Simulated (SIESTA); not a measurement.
K2S:

```
K S
1.0
     0.00000    3.70694    3.70694
     3.70694    0.00000    3.70694
     3.70694    3.70694    0.00000
K S
2 1
Cartesian
  1.8535 1.8535 1.8535
  5.5604 5.5604 5.5604
  0.0000 0.0000 0.0000
```

The cell is a database's computed one.

Base run:

| Quantity | Value |
| --- | --- |
| Program | SIESTA 5.4.2 |
| Functional | PBE |
| Potentials or basis | PseudoDojo 0.4 standard (PBE files) |
| Basis | DZP (energy shift 0.003 Ry; two zetas on semicore shells; d shell added on K) |
| Grid cutoff | 800 Ry |
| Energy shift | 0.003 Ry |
| k mesh | 6 × 6 × 6 |
| Occupations | fermi-dirac, width 0.05 eV |
| Spin | no spin polarisation |

Its results: band gap on the k mesh 2.44 eV, indirect (least direct gap 2.63 eV); pressure 0.4 GPa.

Q: The run is repeated on the same cell with these changes: functional from PBE to LDA; potentials or basis from PseudoDojo 0.4 standard (PBE files) to PseudoDojo 0.4 standard (LDA files). What comes out?

A: Band gap on the k mesh 2.17 eV, indirect (least direct gap 2.37 eV); pressure -1.8 GPa.

Caveats: the basis of atomic orbitals isn't converged, which shifts pressures, moduli and gaps; the basis holds too few empty states to meet the f-sum rule, so the spectrum is short of weight at high energy (some runs).

Cost: of two timed runs behind this (inputs of 3 atoms), the shorter needed 51 s of wall time and the longer 69 s, on one thread of Arm Neoverse V2. Of these: LDA band structure, 51 s. Launch command: `siesta < K2S.fdf > K2S.out 2>&1`. The hosts were shared, so the times are rough.
